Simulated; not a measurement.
LiIn

Method: PBE, scalar-relativistic; no spin polarisation; PAW, 420 eV, Γ-centred 8×8×8 mesh, 0.05 eV Gaussian smearing; PAW files: the program's generated set soft_2.

```
Li In
1.0
     0.00000    3.45112    3.45112
     3.45112    0.00000    3.45112
     3.45112    3.45112    0.00000
Li In
2 2
Direct
  0.00000 0.00000 0.00000
  0.25000 0.25000 0.25000
  0.50000 0.50000 0.50000
  0.75000 0.75000 0.75000
```

The chain of runs began from a cell as deposited in COD, expanded in volume.

The cell above was scaled in volume, its shape and atoms being fixed by the lattice's symmetry. Energies are counted from the cell above.

The cell is relaxed to zero pressure at this level.

```csv
V (Å³/atom),ΔE (meV/atom),P from the stress (GPa)
19.730,3.62,1.46
20.141,0.88,0.69
20.552,0.00,0.00
20.963,0.77,-0.62
21.374,3.11,-1.21
```

**Question.** Do the energies and the pressures agree? Compare −ΔE/ΔV between neighbouring points (1 meV/Å³ = 0.1602 GPa) with the mean of their pressures.

**Answer.** 
```
interval (Å³/atom)  −ΔE/ΔV (GPa)  mean P (GPa)
    19.73 to 20.14           1.1           1.1
    20.14 to 20.55           0.3           0.3
    20.55 to 20.96          -0.3          -0.3
    20.96 to 21.37          -0.9          -0.9
```
They differ by 0.01 GPa at most.

**Question.** What do the two routes give for V0, B0 and B0′?

**Answer.** A third-order Birch–Murnaghan fit of the energies: V0 = 20.56 Å³/atom, B0 = 33 GPa, B0′ = 3.2. A polynomial of P in ln V, with B = −dP/d ln V at P = 0: V0 = 20.55 Å³/atom, B0 = 33 GPa, B0′ = 3.8. B0′ isn't converged to its last digit.

B0·V0 = 32.7 GPa × 20.56 Å³ = 4.20 eV/atom sets the scale: near the minimum ΔE ≈ ½ B0 V0 x², with x = V/V0 − 1, and a pressure of 0.3 GPa squeezes the volume by about 1 %. At the ends of the curve: x = −4.0 % predicts 3.4 meV/atom and the run gives 3.6; x = +4.0 % predicts 3.3 meV/atom and the run gives 3.1. The curve is steeper than the parabola on the compressed side and flatter on the expanded side: the bulk modulus rises with pressure. The run is a metal.

Run times: 5 of the runs behind this (PBE single point; inputs of 4 atoms) took 1.6 to 22 s of wall time each (median 1.6 s), on 2 threads of Arm Neoverse V2. Launch command: `dft run input.yaml --threads 2 --pin off --max-ram 2662MiB --backend cpu --events-out ev --progress --plain --runs-dir out`. The hosts were shared, so the times are rough. The program was a development build.
